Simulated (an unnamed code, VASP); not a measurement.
This is a calculation of CaH2O2 (Portlandite) for VASP 6.6.1.

INCAR

```
ALGO = Normal ; EDIFF = 1E-7
ENCUT = 520 ; GGA = PE
ISIF = 2 ; ISMEAR = -1
LASPH = True ; LCHARG = False
LREAL = False ; LWAVE = False
NBANDS = 20 ; NELM = 100
PREC = Accurate ; SIGMA = 0.05
```

File KPOINTS:

```
k-points
0
Gamma
  9 9 6
```

The input POSCAR:

```
CaH2O2
1.0
    3.5649120259      0.0000000000      0.0000000000
   -1.7824560129      3.0873043767      0.0000000000
    0.0000000000      0.0000000000      4.8780392753
Ca O H
1 2 2
Direct
    0.0000000000      0.0000000000      0.0000000000
    0.6666666667      0.3333333333      0.2341000000
    0.3333333333      0.6666666667      0.7659000000
    0.6666666667      0.3333333333      0.4285000000
    0.3333333333      0.6666666667      0.5715000000
```

Potentials or basis: VASP PAW PBE potentials, release 64 (Ca_sv, O, H).

Launch:

```sh
$ cat potpaw_PBE.64/Ca_sv/POTCAR potpaw_PBE.64/O/POTCAR potpaw_PBE.64/H/POTCAR > POTCAR
$ mpirun -np 1 vasp_std > vasp.out
```

Question: Translate it to the unnamed code. Potentials there: unnamed-code PAW.

Answer: As run (the cutoff follows the program's own potentials):

File input.yaml:

```yaml
crystal:
  lattice:
    - [3.5649120259, 0.0, 0.0]
    - [-1.7824560129, 3.0873043767, 0.0]
    - [0.0, 0.0, 4.8780392753]
  atoms:
    - { symbol: Ca, position: [0.0, 0.0, 0.0] }
    - { symbol: O, position: [0.6666666667, 0.3333333333, 0.2341] }
    - { symbol: O, position: [0.3333333333, 0.6666666667, 0.7659] }
    - { symbol: H, position: [0.6666666667, 0.3333333333, 0.4285] }
    - { symbol: H, position: [0.3333333333, 0.6666666667, 0.5715] }
hamiltonian:
  xc: pbe
  pseudopotentials: { kind: paw }
kpoints:
  mp_grid: { grid: [9, 9, 6] }
scf:
  occupations: { method: fermi_dirac, width: 0.05 }
output:
  forces: true
  stress: true
  eigenvalues: true
```

Potentials or basis: unnamed-code PAW.

Launch:

```console
$ dft run input.yaml --threads 2 --pin off --max-ram 5120MiB --backend cpu --events-out ev --progress --plain --runs-dir out
```

Both were run:

|  | VASP | unnamed code | unnamed code less VASP |
| --- | --- | --- | --- |
| gap on the k mesh at the Fermi level (eV) | 4.33 | 4.35 | +0.027 |
| least direct gap on the mesh (eV) | 4.33 | 4.35 | +0.027 |
| pressure (GPa) | 5.2 | 4.8 | -0.46 |
| largest component of the traceless stress (GPa) | 4.27 | 3.70 | -0.568 |
| rms of the force components (eV/Å) | 0.628 | 0.557 | -0.0709 |

Atom by atom the forces differ by 0.071 eV/Å (rms over components).

Caveats: forces of over 1 eV/Å show positions far from the minimum, so gaps and moduli don't describe the material at rest; an odd mesh through Γ misses points on the zone boundary, where band edges often lie (VASP); odd divisions of the mesh miss points on the zone boundary, where band edges often lie, so the gap on the mesh can be too wide (unnamed code); the pressure holds a Pulay correction of +0.6 GPa for the finite cutoff (unnamed code).

Run times:

|  | VASP | unnamed code |
| --- | --- | --- |
| wall time | not given | 1.8 s |
| run on | 1 core | 2 threads |
| processor | AMD EPYC 9R45 (Zen 5) | Intel Xeon at 2.7 GHz |
| launch command | `mpirun -np 1 vasp_std > vasp.out` | `dft run input.yaml --threads 2 --pin off --max-ram 5120MiB --backend cpu --events-out ev --progress --plain --runs-dir out` |

Each run was timed once on a host shared with other jobs, which can slow it. A run may also have computed things that aren't shown. The unnamed code was a development build.
